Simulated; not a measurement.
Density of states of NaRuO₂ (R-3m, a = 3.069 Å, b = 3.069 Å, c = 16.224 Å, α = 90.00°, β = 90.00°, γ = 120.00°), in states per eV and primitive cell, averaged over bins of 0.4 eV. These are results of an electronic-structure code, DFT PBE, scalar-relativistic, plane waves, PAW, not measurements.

Plane waves to 420 eV, a k mesh through Γ of 15×15×15 on the computed 4-atom cell and Gaussian smearing (0.10 eV); collinear spin from starting moments 0 0.77 0 0 μB.

The cell is relaxed at this level. The states (both spins) are summed by tetrahedra on a 23×23×23 mesh at the self-consistent density. Energies are bin centres; the table starts no lower than −8 eV and ends at 6 eV, or lower where the solved bands end.

It is a metal at this level.

```
E − E_F (eV) total Ru 4d down Ru 4d up O 2p down O 2p up Na 3s down O 2s up
       -7.45   0.61        0.04      0.14       0.09     0.29        0.00     0.00
       -7.05   2.24        0.22      0.44       0.52     0.86        0.02     0.01
       -6.65   3.26        0.42      0.54       1.00     1.07        0.05     0.01
       -6.25   4.77        0.70      0.71       1.70     1.43        0.03     0.02
       -5.85   3.60        0.54      0.47       1.21     1.23        0.01     0.03
       -5.45   3.95        0.38      0.44       1.44     1.50        0.01     0.04
       -5.05   2.37        0.28      0.17       1.17     0.65        0.00     0.01
       -4.65   1.58        0.10      0.13       0.57     0.71        0.00     0.01
       -4.25   4.06        0.14      0.16       1.80     1.83        0.01     0.01
       -3.85   2.54        0.07      0.06       1.24     1.11        0.01     0.00
       -3.45   1.00        0.02      0.01       0.62     0.34        0.00     0.00
       -3.05   0.00        0.00      0.00       0.00     0.00        0.00     0.00
       -2.65   0.00        0.00      0.00       0.00     0.00        0.00     0.00
       -2.25   0.24        0.00      0.18       0.00     0.05        0.00     0.00
       -1.85   1.45        0.03      1.10       0.01     0.27        0.00     0.01
       -1.45   1.95        0.58      0.97       0.13     0.23        0.01     0.00
       -1.05   2.36        1.28      0.57       0.25     0.20        0.01     0.00
       -0.65   4.69        0.69      3.02       0.15     0.75        0.00     0.00
       -0.25   1.35        1.05      0.00       0.28     0.00        0.01     0.00
        0.15   2.96        2.47      0.00       0.45     0.00        0.01     0.00
        0.55   0.00        0.00      0.00       0.00     0.00        0.00     0.00
        0.95   0.09        0.00      0.06       0.00     0.02        0.00     0.01
        1.35   0.88        0.11      0.40       0.03     0.16        0.02     0.06
        1.75   2.78        0.48      1.19       0.18     0.59        0.05     0.11
        2.15   4.76        1.55      1.33       0.74     0.81        0.04     0.06
        2.55   1.54        0.91      0.00       0.53     0.00        0.01     0.01
        2.95   0.08        0.00      0.00       0.00     0.01        0.01     0.01
        3.35   0.12        0.00      0.00       0.01     0.01        0.02     0.01
        3.75   0.16        0.00      0.00       0.01     0.01        0.03     0.02
```

The columns after the total are the main Löwdin projections on the occupied valence shells of the potentials; 4 others are left out. The rest of the total lies in those, in shells that are empty in the free atom, which aren't projected, and between the atoms.

Only this magnetic start was tried.

Timing: 4 timed runs behind this took 2.2 s to 2 min of wall time each, on 1 to 4 threads (processor not recorded). The program was a development build.
